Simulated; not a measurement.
The system is TaRu.

```
CELL_PARAMETERS angstrom
3.18700 0.00000 0.00000
0.00000 3.18700 0.00000
0.00000 0.00000 3.18700
ATOMIC_POSITIONS crystal
Ta 0.50000 0.50000 0.50000
Ru 0.00000 0.00000 0.00000
```

```yaml
Program: an electronic-structure code
Task: relaxation of cell and atoms
Functional: PBE
Dispersion: D3(BJ)-ATM
Potentials_or_basis: built-in PAW
Cutoff: "420 eV (not typed: the program's choice for these potentials)"
k_mesh: 8 × 8 × 8
Occupations: fermi-dirac, width 0.05 eV
Spin: no spin polarisation
```

At the start: volume 16.19 Å³/atom.

**Question.** How do energy, volume and symmetry change on relaxing?

**Answer.** It ends after 4 steps and the volume is 15.68 Å³/atom (-3.1 %); space group Pm-3m (No. 221, to 0.05 Å).

Step by step:
```csv
step,energy change (eV),largest force (eV/Å),volume (Å³)
1,0.0000,0.0000,32.37
2,-0.0250,0.0000,31.49
3,-0.0254,0.0000,31.37
4,-0.0250,0.0000,31.37
```

Final structure:
```
Ta Ru
1.0
     3.15381    0.00000    0.00000
     0.00000    3.15381    0.00000
     0.00000    0.00000    3.15381
Ta Ru
1 1
Direct
  0.50000 0.50000 0.50000
  0.00000 0.00000 0.00000
```

Caveat: the plane-wave basis is chosen anew once the cell has moved, so the energies of steps on either side of that aren't comparable; pairwise dispersion overbinds metals, which lowers pressure and volume.

The run behind this (2 atoms in its input) took 4.9 s of wall time on 2 threads of Arm Neoverse V1, with a peak memory of 0.31 GiB. The command was `dft run input.yaml --threads 2 --pin off --max-ram 5632MiB --backend cpu --events-out ev --progress --plain --runs-dir out`. The host was shared with other jobs. The program was a development build.
